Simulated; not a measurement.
## ZnSe: frozen-core PAW against all-electron methods

```xyz
4
Lattice="3.9800 0.0000 0.0000 -1.9900 3.4468 0.0000 0.0000 0.0000 6.5300" Properties=species:S:1:pos:R:3 pbc="T T T"
Zn    0.0000    2.2979    0.0000
Zn    1.9900    1.1489    3.2650
Se    0.0000    2.2979    2.5141
Se    1.9900    1.1489    5.7791
```

Atom numbers follow the list: Zn1, Zn2, Se3, Se4.

The cell is COD entry 9008879, as deposited and not checked against the literature; nothing was relaxed.

Methods: DFT, PBE, PAW with the program's default frozen-core files, scalar-relativistic; DFT, PBE, all-electron PAW with datasets made for the crystal, scalar-relativistic; DFT, PBE, all-electron LAPW, scalar-relativistic.

For PAW: a Γ-centred 9×9×5 k mesh, Fermi–Dirac smearing of 0.01 eV, cutoff 420 eV, no spin polarisation. The crystal-made all-electron datasets (AE datasets) take a cutoff of 220 eV at this cell. LAPW targets a basis error of 1 meV/atom. The runs share mesh, smearing and spin set-up. Plane-wave (PAW) pressures include the program's estimate of the Pulay term.

Stress and pressure are positive in compression.

Levels count from the top of the valence band.

```csv
quantity,PAW,AE datasets,LAPW
pressure (GPa),3.43,3.45,3.45
stress xx (GPa),4.17,4.19,4.19
stress zz (GPa),1.95,1.97,1.97
"force on Zn1, z (eV/Å)",0.358,0.358,0.358
"force on Se3, z (eV/Å)",-0.358,-0.358,-0.358
band gap (eV),1.431,1.433,1.433
highest filled level at H (eV),-1.282,-1.280,-1.280
lowest empty level at H (eV),3.830,3.831,3.831
highest filled level at L (eV),-1.596,-1.595,-1.595
lowest empty level at L (eV),2.981,2.982,2.982
highest filled level at Γ (eV),0.000,0.000,0.000
lowest empty level at Γ (eV),1.431,1.433,1.433
```

PAW's pressure differs from the LAPW value by -0.02 GPa.

Cost: 3 timed runs behind this (inputs of 4 atoms) took 27 to 63 s of wall time each, on one thread (processor not recorded). The program was a development build.
